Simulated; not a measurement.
## K2Te (Fm-3m): G0W0 against its settings

A 3-atom cell of K2Te started from a crystallographic database, relaxed with r2SCAN; one-shot G0W0 without spin-orbit coupling. The values are computed, spin-unpolarised, and not measurements.

```xyz
3
Lattice="0.0000 4.0909 4.0909 4.0909 0.0000 4.0909 4.0909 4.0909 0.0000" Properties=species:S:1:pos:R:3 pbc="T T T"
K     2.0454    2.0454    2.0454
K     6.1363    6.1363    6.1363
Te    0.0000    0.0000    0.0000
```

Gaps are read over the mesh points alone. G0W0 here is at a finite number of bands, screening cutoff and k mesh, not at the basis limit.

| start | potentials | frequency model | mesh | empty bands | screening cutoff (eV) | Kohn-Sham gap (eV) | G0W0 gap (eV) |
| --- | --- | --- | --- | --- | --- | --- | --- |
| r2SCAN | PAW | contour deformation | 4×4×4 | 310 | 100 | 2.59 | 3.79 |
| r2SCAN | PAW | contour deformation | 4×4×4 | 750 | 180 | 2.59 | 3.86 |
| r2SCAN | PAW | contour deformation | 4×4×4 | 1456 | 260 | 2.59 | 3.88 |
| HSE06 | PAW | contour deformation | 4×4×4 | 750 | 180 | 2.94 | 4.06 |
| PBE | PAW | contour deformation | 4×4×4 | 750 | 180 | 2.18 | 3.60 |
| PBE0 | PAW | contour deformation | 4×4×4 | 750 | 180 | 3.60 | 4.31 |
| r2SCAN | PAW | Godby-Needs pole | 4×4×4 | 750 | 180 | 2.59 | 3.90 |
| r2SCAN | PAW | contour deformation | 6×6×6 | 222 | 80 | 2.59 | 3.73 |
| r2SCAN | norm-conserving | contour deformation | 4×4×4 | 750 | 180 | 2.59 | 3.88 |

Over the mesh points the r2SCAN gap of 2.59 eV becomes a quasiparticle gap of 3.88 eV (L to Γ), a change of +1.29 eV. Renormalisation factors Z lie between 0.77 and 0.83.

Raising bands and cutoff together moves the gap by +0.07 eV (100 to 180 eV), then +0.02 eV (180 to 260 eV); the last step is small, which bounds nothing strictly. Starting from HSE06 (2.94 eV against r2SCAN's 2.59 eV) gives 4.06 eV, +0.20 eV from G0W0@r2SCAN at the same screening cutoff. Starting from PBE (2.18 eV against r2SCAN's 2.59 eV) gives 3.60 eV, -0.26 eV from G0W0@r2SCAN at the same screening cutoff. Starting from PBE0 (3.60 eV against r2SCAN's 2.59 eV) gives 4.31 eV, +0.45 eV from G0W0@r2SCAN at the same screening cutoff. The Godby-Needs plasmon pole differs from contour deformation by +0.04 eV. Norm-conserving potentials (wave cutoff 1240 eV against 500 eV) shift the quasiparticle gap by +0.02 eV and the r2SCAN gap by 0.00 eV. r2SCAN runs take a wave cutoff of 500 eV.

Time and hardware: 9 timed runs behind this (inputs of 3 atoms) took 17 to 56 s of wall time each (median 32 s), on one NVIDIA H100 GPU, with 2 threads of AMD EPYC 7R13 (Zen 3). The hosts were shared, and the program was a development build.
